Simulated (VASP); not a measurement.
Crystal: CaSi2.

```
Ca Si
1.0
     3.85000    0.00000    0.00000
    -1.92500    3.33420    0.00000
     0.00000    0.00000    5.20000
Ca Si
1 2
Direct
  0.00000 0.00000 0.00000
  0.33333 0.66667 0.40000
  0.66667 0.33333 0.60000
```

Measurements of this composition are mostly on another form, of space group No. 166.

- Program: VASP 6.6.1
- Task: relaxation of cell and atoms
- Functional: PBE
- Potentials or basis: VASP PAW PBE potentials, release 64 (Ca_sv, Si)
- Cutoff: 520 eV
- k mesh: 10 × 10 × 7
- Occupations: gaussian, width 0.1 eV
- Spin: no spin polarisation

At the start: pressure -1.2 GPa; volume 22.25 Å³/atom.

How do energy, volume and symmetry change on relaxing?

Over 8 steps the energy falls by 31.0 meV/atom and the volume is 21.61 Å³/atom (-2.9 %); space group P-3m1 (No. 164, to 0.05 Å).

Step by step:
| step | energy change (eV) | largest force (eV/Å) | pressure (GPa) | volume (Å³) |
| --- | --- | --- | --- | --- |
| 1 | 0.0000 | 0.8748 | -1.19 | 66.75 |
| 2 | -0.0761 | 0.3015 | 0.15 | 65.15 |
| 3 | -0.0880 | 0.0150 | 1.07 | 64.11 |
| 4 | -0.0922 | 0.0217 | -0.49 | 65.40 |
| 5 | -0.0928 | 0.0211 | -0.10 | 65.06 |
| 6 | -0.0930 | 0.0085 | -0.06 | 64.97 |
| 7 | -0.0931 | 0.0105 | 0.00 | 64.83 |
| 8 | -0.0931 | 0.0059 | 0.00 | 64.83 |

Final structure:
```yaml
crystal:
  lattice:
    - [3.89117, 0.00000, 0.00000]
    - [-1.94558, 3.36985, 0.00000]
    - [0.00000, 0.00000, 4.94382]
  atoms:
    - { symbol: Ca, position: [0.00000, 0.00000, 0.00000] }
    - { symbol: Si, position: [0.33333, 0.66667, 0.41388] }
    - { symbol: Si, position: [0.66667, 0.33333, 0.58612] }
```

Timing: the PBE cell relaxation behind this (3 atoms in its input) took 5.3 min on one MPI rank of Intel Xeon Platinum 8175M (Skylake/Cascade Lake). Command: `mpirun -np 1 vasp_std > vasp.out`. The host was shared, so the time is rough.
